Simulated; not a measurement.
ZrTiN2: the effect of Hubbard term

The system is ZrTiN2.

```
Zr Ti N
1.0
     1.57391    0.90870    5.11815
    -1.57391    0.90870    5.11815
     0.00000   -1.81740    5.11815
Zr Ti N
1 1 2
Direct
  0.50000 0.50000 0.50000
  0.00000 0.00000 0.00000
  0.25633 0.25633 0.25633
  0.74367 0.74367 0.74367
```

The cell comes from a database or a generator and needn't be the stable form of this composition.

Alike in all runs:

- Program: an electronic-structure code
- Task: density of states
- Functional: PBEsol
- Potentials or basis: all-electron LAPW, scalar-relativistic
- Cutoff: 302 eV (chosen from the basis error)
- Basis error allowed: 0.002 eV/atom
- k mesh: 10 × 10 × 10
- Occupations: fermi-dirac, width 0.05 eV
- Spin: no spin polarisation

```tsv
Hubbard term	pressure (GPa)	largest force (eV/Å)
none	-10.3	0.20
Ti d U = 2 eV, Zr d U = 2 eV	-7.8	0.20
Ti d U = 4 eV, Zr d U = 4 eV	-5.1	0.21
Ti d U = 6 eV, Zr d U = 6 eV	?	?
Ti d U = 8 eV, Zr d U = 8 eV	13.9	2.19
```

Problem. What does the run with Hubbard term Ti d U = 6 eV, Zr d U = 6 eV give?

Solution. Pressure 2.3 GPa; largest force 0.76 eV/Å.

Worked out: A parabola through the other rows of the pressure, of slope 4.54 GPa per eV there, gives 3.1 GPa, against the run's 2.3. A parabola through the other rows of the largest force, of slope 0.464 eV/Å per eV there, gives 1.02 eV/Å, against the run's 0.76.

Caveats: the density of states is complete only up to the lowest level of the last band computed; U is the effective U less J, on atomic orbitals that reach past the spheres (some runs); U without spin polarisation on a metal has little footing (some runs); forces of over 1 eV/Å show positions far from the minimum, so gaps and moduli don't describe the material at rest (some runs).

Cost: 5 timed runs behind this (inputs of 4 atoms) needed 35 s to 4.6 min of wall time each (median 45 s), on 2 threads of Arm Neoverse V2. Launch command: `dft run input.yaml --threads 2 --pin off --max-ram 8192MiB --backend cpu --events-out ev --progress --plain --runs-dir out`. The hosts were shared with other jobs. The program was a development build.
